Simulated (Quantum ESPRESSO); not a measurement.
# SmCu (Pm-3m) in Quantum ESPRESSO: equation of state, part 2 of 2

Quantum ESPRESSO 7.5. The steps go on from the part before.

**6. Single point, PBE, collinear spin, ferromagnetic start, 22.27 Å³/atom**

File pw.in:

```
&CONTROL
  calculation = 'scf'
  prefix = 'pwscf'
  outdir = './tmp'
  pseudo_dir = './pseudo'
  tprnfor = .true.
  tstress = .true.
  disk_io = 'nowf'
/
&SYSTEM
  ibrav = 0
  nat = 2
  ntyp = 2
  ecutwfc = 55
  ecutrho = 440
  nbnd = 24
  occupations = 'smearing'
  smearing = 'fd'
  degauss = 0.00367493
  nspin = 2
  starting_magnetization(1) = 0.3125
  starting_magnetization(2) = 0.0545
/
&ELECTRONS
  conv_thr = 4d-10
  electron_maxstep = 120
  mixing_beta = 0.3
/
ATOMIC_SPECIES
Sm   150.3600 Sm.paw.z_16.atompaw.wentzcovitch.v1.2.upf
Cu    63.5460 Cu.paw.z_11.ld1.psl.v1.0.0-low.upf
CELL_PARAMETERS angstrom
   3.5448978113    0.0000000000    0.0000000000
   0.0000000000    3.5448978113    0.0000000000
   0.0000000000    0.0000000000    3.5448978113
ATOMIC_POSITIONS crystal
Sm     0.5000000000    0.5000000000    0.5000000000
Cu     0.0000000000    0.0000000000    0.0000000000
K_POINTS automatic
8 8 8 0 0 0
```

Potentials or basis: SSSP 1.3 efficiency PBE.

Launch:

```console
$ OMP_NUM_THREADS=1 pw.x -in pw.in > pw.out
```

Wall time 2.7 min (1 thread of Arm Neoverse V1, shared host); peak memory 0.54 GiB.

It converged, with:

| Quantity | Value |
| --- | --- |
| Free energy | -11121.6724 eV |
| Pressure | 1.9 GPa |
| Band gap on the k mesh | none (metal or under the smearing width) |
| Net moment | 5.99 μB per cell |
| Absolute moment | 6.00 μB per cell |
| Site moments | Sm +5.61; Cu +0.07 μB |
| Valence electrons inside the program's atomic spheres | Sm 13.75; Cu 10.61 |

Caveat: the magnetic or orbital state may not be the lowest; spin-orbit coupling is left out, which moves the levels of the heavy elements; without U or exact exchange the f levels are misplaced, which can close gaps and shift moments and volumes.

**7. Single point, PBE, collinear spin, ferromagnetic start, 22.71 Å³/atom**

pw.in: that of step 6 with these lines changed.

```diff
@@ -32,5 +32,5 @@
 CELL_PARAMETERS angstrom
-   3.5448978113    0.0000000000    0.0000000000
-   0.0000000000    3.5448978113    0.0000000000
-   0.0000000000    0.0000000000    3.5448978113
+   3.5679172733    0.0000000000    0.0000000000
+   0.0000000000    3.5679172733    0.0000000000
+   0.0000000000    0.0000000000    3.5679172733
 ATOMIC_POSITIONS crystal
```

Launch:

```console
$ OMP_NUM_THREADS=1 pw.x -in pw.in > pw.out
```

It took 2.5 min on 1 thread of Arm Neoverse V1, shared host; peak memory 0.55 GiB.

Results (log left out):

- Free energy: -11121.6809 eV
- Pressure: 0.9 GPa
- Band gap on the k mesh: none (metal or under the smearing width)
- Net moment: 6.01 μB per cell
- Absolute moment: 6.02 μB per cell
- Site moments: Sm +5.62; Cu +0.07 μB
- Valence electrons inside the program's atomic spheres: Sm 13.77; Cu 10.63

Caveat: the magnetic or orbital state may not be the lowest; spin-orbit coupling is left out, which moves the levels of the heavy elements; without U or exact exchange the f levels are misplaced, which can close gaps and shift moments and volumes.

**8. Single point, PBE, collinear spin, ferromagnetic start, 23.15 Å³/atom**

pw.in: that of step 7 with these lines changed.

```diff
@@ -32,5 +32,5 @@
 CELL_PARAMETERS angstrom
-   3.5679172733    0.0000000000    0.0000000000
-   0.0000000000    3.5679172733    0.0000000000
-   0.0000000000    0.0000000000    3.5679172733
+   3.5906434738    0.0000000000    0.0000000000
+   0.0000000000    3.5906434738    0.0000000000
+   0.0000000000    0.0000000000    3.5906434738
 ATOMIC_POSITIONS crystal
```

Potentials or basis: SSSP 1.3 efficiency PBE.

Launch:

```console
$ OMP_NUM_THREADS=1 pw.x -in pw.in > pw.out
```

pw.out:

```text
This program is part of the open-source Quantum ESPRESSO suite
     for quantum simulation of materials; please cite
         "P. Giannozzi et al., J. Phys.:Condens. Matter 21 395502 (2009);
         "P. Giannozzi et al., J. Phys.:Condens. Matter 29 465901 (2017);
         "P. Giannozzi et al., J. Chem. Phys. 152 154105 (2020);
     in publications or presentations arising from this work. More details at

     file Sm.paw.z_16.atompaw.wentzcovitch.v1.2.upf: wavefunction(s)  6S 0P 5D 0D 4F 0F renormalized
     file Cu.paw.z_11.ld1.psl.v1.0.0-low.upf: wavefunction(s)  4S 3D renormalized
     Message from routine setup:
     using ibrav=0 with symmetry is DISCOURAGED, use correct ibrav instead

     G-vector sticks info
     --------------------
     sticks:   dense  smooth     PW     G-vecs:    dense   smooth      PW
     Sum        1609     797    241                48693    17077    2945

     Using Slab Decomposition

     bravais-lattice index     =            0
     lattice parameter (alat)  =       6.7853  a.u.
     unit-cell volume          =     312.4017 (a.u.)^3
     number of atoms/cell      =            2
     number of atomic types    =            2
     number of electrons       =        27.00
     number of Kohn-Sham states=           24
     kinetic-energy cutoff     =      55.0000  Ry
     charge density cutoff     =     440.0000  Ry
     scf convergence threshold =      4.0E-10
     mixing beta               =       0.3000
     number of iterations used =            8  plain     mixing
     Exchange-correlation= SLA  PW   PBX  PBC
                           (   1   4   3   4   0   0   0)

     celldm(1)=   6.785333  celldm(2)=   0.000000  celldm(3)=   0.000000
     celldm(4)=   0.000000  celldm(5)=   0.000000  celldm(6)=   0.000000

     crystal axes: (cart. coord. in units of alat)
               a(1) = (   1.000000   0.000000   0.000000 )
               a(2) = (   0.000000   1.000000   0.000000 )
               a(3) = (   0.000000   0.000000   1.000000 )

     reciprocal axes: (cart. coord. in units 2 pi/alat)
               b(1) = (  1.000000  0.000000  0.000000 )
               b(2) = (  0.000000  1.000000  0.000000 )
               b(3) = (  0.000000  0.000000  1.000000 )

     PseudoPot. # 1 for Sm read from file:
     Sm.paw.z_16.atompaw.wentzcovitch.v1.2.upf
     Pseudo is Projector augmented-wave + core cor, Zval = 16.0
     Generated using ATOMPAW code
     Shape of augmentation charge: BESSEL
     Using radial grid of 1107 points,  8 beta functions with:
[... 88 lines left out ...]

     starting charge      26.9942, renormalised to      27.0000
     Starting wfcs are   41 randomized atomic wfcs

     Self-consistent Calculation

     iteration #  1     ecut=    55.00 Ry     beta= 0.30
     Davidson diagonalization with overlap
     ethr =  1.00E-02,  avg # of iterations =  2.9

     total energy              =    -816.10782560 Ry
     estimated scf accuracy    <       2.82621231 Ry
[... 204 lines left out ...]
     iteration # 22     ecut=    55.00 Ry     beta= 0.30
     Davidson diagonalization with overlap
     ethr =  4.39E-12,  avg # of iterations =  2.9

     Magnetic moment per site  (integrated on atomic sphere of radius R)
     atom   1 (R=0.357)  charge= 13.7958  magn=  5.6355
     atom   2 (R=0.357)  charge= 10.6376  magn=  0.0697

     End of self-consistent calculation

 ------ SPIN UP ------------

          k = 0.0000 0.0000 0.0000 (  2109 PWs)   bands (ev):

   -28.3781  -7.7088  -7.7088  -7.7088   5.7704   8.4189   8.4189   9.0981
     9.0981   9.0981  11.2915  11.3503  11.3503  11.3503  11.6575  11.6575
    11.6575  12.2794  12.2794  17.0510  17.0510  17.0510  18.0168  18.0168
[... 195 lines left out ...]
   -28.2694  -8.1534  -8.1534  -8.0660   8.9163   8.9270   8.9270   9.0560
     9.3314   9.8836  10.4342  10.4342  10.9713  11.3455  11.3455  11.3540
    11.8000  11.8175  11.8175  14.2378  16.5302  18.4366  18.4366  18.7662

          k =-0.5000-0.5000-0.5000 (  2176 PWs)   bands (ev):

   -28.2639  -8.1419  -8.1419  -8.1419   8.9657   8.9657   8.9657   9.3328
     9.3328  10.1779  10.1779  10.1779  10.7002  11.3446  11.3446  11.3446
    11.7964  11.7964  11.7964  13.6012  18.7962  18.7962  18.8807  18.8807

 ------ SPIN DOWN ----------

          k = 0.0000 0.0000 0.0000 (  2109 PWs)   bands (ev):

   -25.8252  -5.7518  -5.7518  -5.7518   6.2343   8.5565   8.5565   9.1059
     9.1059   9.1059  13.0771  13.0771  15.0640  15.0640  15.0640  15.2192
    15.2192  15.2192  15.5930  18.1353  18.1353  18.1353  18.8186  18.8186
[... 195 lines left out ...]
   -25.6949  -6.2617  -6.2617  -6.1603   8.9638   8.9739   8.9739   9.1790
     9.3599  10.3113  11.0057  11.0057  13.2850  15.2989  15.2989  15.3074
    15.3478  15.3937  15.3937  16.4501  17.7129  19.4097  19.4097  20.0717

          k =-0.5000-0.5000-0.5000 (  2176 PWs)   bands (ev):

   -25.6884  -6.2474  -6.2474  -6.2474   9.0062   9.0062   9.0062   9.3613
     9.3613  10.7278  10.7278  10.7278  12.4718  15.3016  15.3016  15.3016
    15.4023  15.4023  15.4023  16.3253  19.8723  19.8723  20.1056  20.1059

     the Fermi energy is    11.7561 ev

!    total energy              =    -817.42870868 Ry
     total all-electron energy =     -3914.308475 Ry
     estimated scf accuracy    <          2.9E-10 Ry
     smearing contrib. (-TS)   =      -0.00486516 Ry
     internal energy E=F+TS    =    -817.42384351 Ry

     The total energy is F=E-TS. E is the sum of the following terms:
     one-electron contribution =     -91.56258130 Ry
     hartree contribution      =      75.53128874 Ry
     xc contribution           =     -63.39936933 Ry
     ewald contribution        =    -199.24484999 Ry
     one-center paw contrib.   =    -538.74833164 Ry

     total magnetization       =     6.03 Bohr mag/cell
     absolute magnetization    =     6.04 Bohr mag/cell

     convergence has been achieved in  22 iterations

     Forces acting on atoms (cartesian axes, Ry/au):

     atom    1 type  1   force =     0.00000000    0.00000000    0.00000000
     atom    2 type  2   force =     0.00000000    0.00000000    0.00000000

     Total force =     0.000000     Total SCF correction =     0.000000

     Computing stress (Cartesian axis) and pressure

          total   stress  (Ry/bohr**3)                   (kbar)     P=        0.14
   0.00000094   0.00000000   0.00000000            0.14        0.00        0.00
   0.00000000   0.00000094   0.00000000            0.00        0.14        0.00
   0.00000000   0.00000000   0.00000094            0.00        0.00        0.14

=------------------------------------------------------------------------------=
   JOB DONE.
=------------------------------------------------------------------------------=
```

It took 3.6 min on 1 thread of Arm Neoverse V1, shared host; peak memory 0.56 GiB.

What came out:

| Quantity | Value |
| --- | --- |
| Free energy | -11121.6842 eV |
| Pressure | 0.0 GPa |
| Band gap on the k mesh | none (metal or under the smearing width) |
| Net moment | 6.03 μB per cell |
| Absolute moment | 6.04 μB per cell |
| Site moments | Sm +5.64; Cu +0.07 μB |
| Valence electrons inside the program's atomic spheres | Sm 13.80; Cu 10.64 |

Caveat: the magnetic or orbital state may not be the lowest; spin-orbit coupling is left out, which moves the levels of the heavy elements; without U or exact exchange the f levels are misplaced, which can close gaps and shift moments and volumes.

**9. Equation of state, PBE, collinear spin, ferromagnetic start**

Potentials or basis: SSSP 1.3 efficiency PBE.

This step only gathers the single runs of the series.

What came out:

```
Equilibrium volume : 23.23 Å³/atom (rough: see the caveat)
Bulk modulus       : 45 GPa (rough)
```

Energy against volume, from the lowest point:
```
volume (Å³/atom)  energy (meV/atom)
          20.526              54.42
          20.963              36.88
          21.400              23.19
          21.836              12.97
          22.273               5.88
          22.710               1.64
          23.147               0.00
```

Caveat: the magnetic or orbital state may not be the lowest; the minimum lies near or beyond the end of the volumes run; spin-orbit coupling is left out, which moves the levels of the heavy elements; without U or exact exchange the f levels are misplaced, which can close gaps and shift moments and volumes.
